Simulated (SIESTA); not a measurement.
Crystal: InTe.

```
Te In
1.0
     0.00000    3.08000    3.08000
     3.08000    0.00000    3.08000
     3.08000    3.08000    0.00000
Te In
1 1
Cartesian
  3.0800 3.0800 3.0800
  0.0000 0.0000 0.0000
```

| Item | Value |
| --- | --- |
| Program | SIESTA 5.4.2 |
| Task | single point |
| Functional | PBE |
| Potentials or basis | PseudoDojo 0.4 standard (PBE files) |
| Basis | DZP (energy shift 0.002 Ry; radii capped at 9.5 bohr) |
| Grid cutoff | 500 Ry |
| Energy shift | 0.002 Ry |
| k mesh | 8 × 8 × 8 |
| Occupations | fermi-dirac, width 0.05 eV |
| Spin | no spin polarisation |

On this cell: pressure 4.4 GPa; largest force zero by symmetry; band gap on the k mesh none (metal or under the smearing width).

The same run follows on a disturbed copy (atoms moved at random, drawn with an rms of 0.05 Å):

```
Te In
1.0
     0.00000    3.08000    3.08000
     3.08000    0.00000    3.08000
     3.08000    3.08000    0.00000
Te In
1 1
Direct
  0.50239 0.50564 0.49263
  0.00029 0.98794 0.00505
```

What does the disturbed cell give?

The energy (extrapolated to zero smearing) moves by +2.7 meV/atom; pressure 4.5 GPa; largest force 0.147 eV/Å; band gap on the k mesh none (metal or under the smearing width).

Forces in eV/Å, atoms in the order of the input:
```
Te  -0.037  0.066 -0.126
In   0.038 -0.066  0.126
```

Stress tensor (GPa, compression positive):
```
4.37 0.02 0.02
0.02 4.44 0.02
0.02 0.02 4.59
```

Caveats: semicore shells carry a single zeta, which can move pressures by several GPa and volumes by a few percent; the basis of atomic orbitals isn't converged, which shifts pressures, moduli and gaps.

Run times: of two timed runs behind this (PBE single point; inputs of 2 atoms), the shorter took 38 s of wall time and the longer 39 s, on one thread of Arm Neoverse V1. Launch command: `siesta < InTe.fdf > InTe.out 2>&1`. The hosts were shared with other jobs, which can slow a run.
